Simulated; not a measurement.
A relaxation computed with an electronic-structure code, from input to last step.

```yaml
crystal:
  lattice:
    - [4.3454736048, 0.0, 0.0]
    - [-2.1727368024, 3.7632905333, 0.0]
    - [0.0, 0.0, 7.85822652]
  atoms:
    - { symbol: Ge, position: [0.0, 0.0, 0.0] }
    - { symbol: I, position: [0.3333333333, 0.6666666667, 0.2239539235] }
    - { symbol: I, position: [0.6666666667, 0.3333333333, 0.7760460765] }
basis:
  ecutwfc: 420
kpoints:
  mp_grid: { grid: [9, 9, 4] }
hamiltonian:
  xc: pbe
scf:
  occupations: { method: gaussian, width: 0.02 }
output:
  forces: true
  stress: true
  eigenvalues: true
relax:
  adjacent_minimum: "off"
  f_tol: 0.01
  max_steps: 30
  cell: { stress_tol: 0.1, fix: [volume] }
```

```bash
dft run input.yaml --threads 1 --pin off --max-ram 2560MiB --backend cpu --events-out ev --progress --plain --runs-dir out
```

Method: DFT PBE, scalar-relativistic, plane waves, PAW.

The volume is held at 1.03 times that of the relaxed cell.

Of 5 frames 4 are shown, positions in Å and forces in eV/Å; the SCF threshold varies from step to step. Steps run on the plane waves of an earlier cell, with a Pulay correction in the pressure. The basis is chosen afresh for the last frame, the zero of the energies, and at times for earlier ones too; energy and pressure step there, also at an unchanged geometry.

```xyz
3
Lattice="4.3455 0.0000 0.0000 -2.1727 3.7633 0.0000 0.0000 0.0000 7.8582" Properties=species:S:1:pos:R:3:forces:R:3 pbc="T T T" step=1 free_energy_over_end_meV_per_atom=2.48 pressure_GPa=-0.67
Ge    0.0000    0.0000    0.0000    0.0000    0.0000    0.0000
I     0.0000    2.5089    1.7599    0.0000    0.0000   -0.1380
I     2.1727    1.2544    6.0983    0.0000    0.0000    0.1380
3
Lattice="4.3374 0.0000 0.0000 -2.1687 3.7563 0.0000 0.0000 0.0000 7.8876" Properties=species:S:1:pos:R:3:forces:R:3 pbc="T T T" step=2 free_energy_over_end_meV_per_atom=0.64 pressure_GPa=-0.10
Ge    0.0000    0.0000    0.0000    0.0000    0.0000    0.0000
I     0.0000    2.5042    1.7184    0.0000    0.0000    0.0379
I     2.1687    1.2521    6.1692    0.0000    0.0000   -0.0379
3
Lattice="4.3284 0.0000 0.0000 -2.1642 3.7485 0.0000 0.0000 0.0000 7.9203" Properties=species:S:1:pos:R:3:forces:R:3 pbc="T T T" step=3 free_energy_over_end_meV_per_atom=0.27 pressure_GPa=-0.15
Ge    0.0000    0.0000    0.0000    0.0000    0.0000    0.0000
I     0.0000    2.4990    1.7304    0.0000    0.0000    0.0061
I     2.1642    1.2495    6.1899    0.0000    0.0000   -0.0061
3
Lattice="4.3098 0.0000 0.0000 -2.1549 3.7324 0.0000 0.0000 0.0000 7.9887" Properties=species:S:1:pos:R:3:forces:R:3 pbc="T T T" step=5 free_energy_over_end_meV_per_atom=0.00 pressure_GPa=-0.09
Ge    0.0000    0.0000    0.0000    0.0000    0.0000    0.0000
I     0.0000    2.4883    1.7427    0.0000    0.0000   -0.0094
I     2.1549    1.2441    6.2460    0.0000    0.0000    0.0094
```

Time: 51 s on 1 thread of Arm Neoverse V1 (shared host), peak memory 0.45 GiB.

The cell holds layers, and where no dispersion correction was added their binding is poorly described.